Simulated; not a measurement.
## Calculated with an electronic-structure code: FeCO3, settings compared

Run with:

```bash
dft run input.yaml --threads 1 --pin off --max-ram 2560MiB --backend cpu --events-out ev --progress --plain --runs-dir out
```

input.yaml:

```yaml
crystal:
  lattice:
    - [2.18296266, 1.2603346, 4.19053522]
    - [-2.18296266, 1.2603346, 4.19053522]
    - [0.0, -2.5206692, 4.19053522]
  atoms:
    - { symbol: Fe, position: [0.0, 0.0, 0.0] }
    - { symbol: Fe, position: [0.5, 0.5, 0.5] }
    - { symbol: C, position: [0.25, 0.25, 0.25] }
    - { symbol: C, position: [0.75, 0.75, 0.75] }
    - { symbol: O, position: [0.5386, 0.9614, 0.25] }
    - { symbol: O, position: [0.25, 0.5386, 0.9614] }
    - { symbol: O, position: [0.9614, 0.25, 0.5386] }
    - { symbol: O, position: [0.4614, 0.0386, 0.75] }
    - { symbol: O, position: [0.75, 0.4614, 0.0386] }
    - { symbol: O, position: [0.0386, 0.75, 0.4614] }
  symmetry: { tolerance: 0.0003 }
kpoints:
  mp_grid: { grid: [5, 5, 5], shift: [0, 0, 0] }
magnetization:
  spin_polarized: false
scf:
  occupations: { method: fermi_dirac, width: 0.0571 }
hamiltonian:
  pseudopotentials: { kind: paw }
  xc: pbe
  hubbard:
    projectors: all-electron-ortho-atomic
    sites: [{ species: Fe, l: d, u_eff: 4.91 }]
basis:
  ecutwfc: 420
output:
  forces: true
  stress: true
  eigenvalues: true
```

Origin of the cell: a database entry, scaled a little.

Output of this run (shortened):

```
Warning: crystal.lattice misses the space group found at crystal.symmetry.tolerance 3.0e-4 in a digit that the deck types, which is why this is a warning: making the lattice exact moves one o […]
Fe: projections on atomic orbitals take those of the free atom [Ne] 3s2 3p6 3d6 4s2, of charge +0.00 (hamiltonian.pseudopotentials.projection_atoms); the dataset's partial waves leave at most […]
C: projections on atomic orbitals take those of the free atom [He] 2s2 2p2, of charge +0.00 (hamiltonian.pseudopotentials.projection_atoms); the dataset's partial waves leave at most 3.7e-9 o […]
O: projections on atomic orbitals take those of the free atom [He] 2s2 2p4, of charge +0.00 (hamiltonian.pseudopotentials.projection_atoms); the dataset's partial waves leave at most 1.9e-8 o […]
Pseudopotentials: kind: paw
Pseudopotential: Fe, paw, valence charge 16, recommended cutoff 420 eV (normal), Fe.paw
Pseudopotential: C, paw, valence charge 4, recommended cutoff 420 eV (normal), C.paw
Pseudopotential: O, paw, valence charge 6, recommended cutoff 420 eV (normal), O.paw
Functional definition: PBE
  exchange = pbe_x(kappa = kappa, mu = beta*pi^2/3)
  correlation = pbe_c(beta = beta)
Crystal: 10 atoms, lattice volume = 69.176 Å³
[… 11 lines left out …]
Initial density: superposition of atomic densities (chi_scale 0.1, normalization cell, long waves of neutral atoms under a Hubbard term (reshape's long-wave potential 0.01 eV rms, cloud 1.98 Å wide))
Functional: x = pbe(κ = 0.804, μ = 0.219515), c = pbe(β = 0.066725)
SCF iter   1: F=—  HF=-12869.393691 eV  Δρ=4.71e-1  dr2=1.58e2  defer=1
SCF iter   2: F=—  HF=-12862.998204 eV  Δρ=3.58e-1  dr2=4.83e1  defer=45
SCF iter   3: F=—  HF=-12854.411783 eV  Δρ=1.23e-1  dr2=4.02e0  defer=72
SCF iter   4: F=—  HF=-12856.176190 eV  Δρ=4.71e-2  dr2=6.68e-1  defer=72
SCF iter   5: F=—  HF=-12856.687924 eV  Δρ=1.10e-2  dr2=5.21e-2  defer=72
SCF iter   6: F=—  HF=-12856.694067 eV  Δρ=6.13e-3  dr2=1.36e-2  defer=72
SCF iter   7: F=—  HF=-12856.696529 eV  Δρ=1.06e-3  dr2=4.62e-4  defer=72
SCF iter   8: F=—  HF=-12856.696843 eV  Δρ=3.96e-4  dr2=4.90e-5  defer=72
SCF iter   9: F=—  HF=-12856.696867 eV  Δρ=1.40e-4  dr2=1.17e-5  defer=72
SCF iter  10: F=—  HF=-12856.696868 eV  Δρ=5.44e-5  dr2=1.47e-6  defer=72
SCF iter  11: F=-12856.696868 eV  HF=-12856.696868 eV  Δρ=1.65e-5  dr2=9.47e-8
SCF 1 converged in 11 iterations: F = -12856.696868 eV  dr2 = 9.47e-8
SCF converged after 11 iterations
Free energy (F): -12856.696868 eV
Harris-Foulkes:  -12856.696868 eV  (|F-HF|=3.13e-8)
Internal energy: -12856.696868 eV  (E = F + TS)
E sigma→0 (E₀):  -12856.696868 eV
Fermi energy:    14.878091 eV
--- Per-component energies (eV) ---
  E_band       = -452.513429
  E_kinetic    = 1973.510195
  E_local      = -6751.232903  (includes V_loc(G=0)·N_el)
  E_nonlocal   = 795.531979
  E_hartree    = 2690.280512
  E_xc         = -776.788139
  E_vxc        = -991.367949  (∫ρ·V_xc dr)
  E_hubbard    = 3.571740  (on-site DFT+U / exact-exchange correction)
  E_vhub       = -25.444825  (the Hubbard potential's part of the band-sum identity)
  E_paw        = -3888.730459  (= ΣΔE_a)
  E_vpaw       = -834.108954  (= ΣTr[D̂ρ^β])
  E_aug_tail   = 0.016875  (compensation charges beyond the density's cutoff)
  E_ewald      = -6902.856668
  E_smearing   = -0.000000  (= −TS)
  Σ components = -12856.696868   (vs F -12856.696868, Δ=0.00e0)
--- Forces (eV/Å), atoms counted from 1 ---
  atom   1  Fe     0.000000     0.000000     0.000000
  atom   2  Fe     0.000000     0.000000    -0.000000
[… 4 lines left out …]
  atom   7  O     -0.114055    -0.197550    -0.000000
  atom   8  O     -0.228111     0.000000     0.000000
  atom   9  O      0.114055    -0.197550    -0.000000
  atom  10  O      0.114055     0.197550     0.000000
  max |Σ_I F_I| component: 5.55e-17 eV/Å
--- Stress (GPa, compression-positive) ---
       61.006519      -0.000000      -0.000000
       -0.000000      61.006519       0.000000
       -0.000000       0.000000      56.689523
  P = ⅓ Tr σ = 59.5675 GPa (595.675 kbar)
Occupation matrices written to <dir>
```

The same input was run again with these changes:

1. `scf.mixing.preconditioner` default → ldos; `kpoints.mp_grid.grid` [5, 5, 5] → [3, 3, 3]; `scf.occupations.width` 0.0571 → 0.3
2. `accuracy` default → high; `scf.eigensolver.kind` default → davidson; `basis.precision` default → f64; `basis.ecutwfc` 420 → "18.4 Ry"
3. `magnetization` { spin_polarized: false } → { spin_polarized: true } (starts: random); typed moments: Fe1 -0.5, Fe2 4, C3 0.5, C4 1, O5 -2, O6 -4, O7 1, O8 -4, O9 0.5, O10 2
4. `crystal.lattice` scaled; `scf.max_iter` default → 60

```json
{"run": "base", "end": "converged", "SCF iterations": "11", "P (GPa)": "59.57", "max force component (eV/Å)": "0.228", "moment (μB)": "–", "ΔE(σ→0) (meV/atom)": "0"}
{"run": "1", "end": "converged", "SCF iterations": "13", "P (GPa)": "59.58", "max force component (eV/Å)": "0.245", "moment (μB)": "–", "ΔE(σ→0) (meV/atom)": "1.44"}
{"run": "2", "end": "converged", "SCF iterations": "13", "P (GPa)": "57.07", "max force component (eV/Å)": "0.517", "moment (μB)": "–", "ΔE(σ→0) (meV/atom)": "1713.93"}
{"run": "3", "end": "cut by time", "SCF iterations": "64", "P (GPa)": "–", "max force component (eV/Å)": "–", "moment (μB)": "–", "ΔE(σ→0) (meV/atom)": "–"}
{"run": "4", "end": "converged", "SCF iterations": "9", "P (GPa)": "1166.89", "max force component (eV/Å)": "25.421", "moment (μB)": "–", "ΔE(σ→0) (meV/atom)": "–"}
```

Energies are compared only where functional, datasets, charge and starting cell are the same.

Not properties of the system: run 2 (too coarse or loose: `basis.ecutwfc` = "18.4 Ry"), run 4 (a lattice far too small).

Run 1: wide smearing.
Run 2: the cutoff lies below the datasets' advice.

The base run ran for 4.9 s on 1 thread of Intel(R) Xeon(R) 6975P-C (Granite Rapids), with other jobs on the host, peak memory 0.47 GiB, from the program's own first density.
